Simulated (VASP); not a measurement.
Runs of VASP 6.6.1 on CrBr2. It takes space group C2/m (No. 12, monoclinic). The conventional cell has a = 7.489 Å, b = 3.662 Å, c = 6.507 Å, α = 90.00°, β = 96.41°, γ = 90.00°. Br (site symmetry m) has 2 Cr at 2.55 Å as nearest neighbours. Cr (site symmetry 2/m) is surrounded by 4 Br at 2.55 Å. The cell is a database's computed one.

```csv
task,level,potentials or basis,spin,cell,k mesh,cutoff (eV),mesh quality,gap on the mesh (eV),pressure (GPa),moment (μB),relaxed volume (Å³/atom),largest force (eV/Å)
band structure,LDA,"VASP PAW LDA potentials, release 64 (Br, Cr_pv)","collinear, ferromagnetic start",as given,8 × 8 × 4,520,not flagged,(b),-4.2,4.00,-,0.57
relaxation of cell and atoms,PBEsol,"VASP PAW PBE potentials, release 64 (Br, Cr_pv)","collinear, ferromagnetic start",relaxed,6 × 6 × 3,600,not flagged,0.33,0.0,4.00,(a),0.01
band structure,LDA,"VASP PAW LDA potentials, release 64 (Br, Cr_pv)","collinear, ferromagnetic start, SOC",as given,5 × 5 × 3,520,coarse,-,-,4.00,-,-
band structure,PBEsol,"VASP PAW PBE potentials, release 64 (Br, Cr_pv)","collinear, ferromagnetic start",as given,8 × 8 × 4,520,not flagged,0.39,-2.3,4.00,-,0.38
relaxation of cell and atoms,LDA,"VASP PAW LDA potentials, release 64 (Br, Cr_pv)","collinear, ferromagnetic start",relaxed,6 × 6 × 3,600,not flagged,none,0.0,4.00,23.25,0.01
```

Alike in all rows: smearing fermi-dirac 0.05 eV.

Task: Fill in the values left out.

Result: (a) 27.13; (b) 0.26.

Caveats: some runs use coarse meshes; the PAW data sets were made with another functional, which shifts forces and pressure a little (some runs); this functional lacks dispersion, which binds the layers, so the pressure and a relaxed spacing across them are unreliable (some runs); an odd mesh through Γ misses points on the zone boundary, where band edges often lie (some runs); the volume moved by over 15 % at a fixed basis, so the end points are rough (some runs); semilocal functionals often make such compounds metallic where correlation or magnetic order opens a gap, which also shifts bond lengths (some runs).

A k mesh can miss the band edges, and rows without SOC leave out spin-orbit coupling on Br.

A gap of «none» marks a metal or a gap under the smearing width.

Runs at the PBE level aren't shown here.

Wall time of the runs with 3 atoms in the input: PBEsol band structure, 4.3 min; LDA band structure, 4.5 min; LDA band structure with spin-orbit coupling, 5.6 min; PBEsol cell relaxation, 14 min; LDA cell relaxation, 22 min. They ran on one MPI rank of Intel Xeon 6975P-C (Granite Rapids). Launch command of the longest: `mpirun -np 1 vasp_std > vasp.out`. The times give a sense of scale, and aren't a controlled comparison. The hosts were shared with other jobs, which can slow a run.
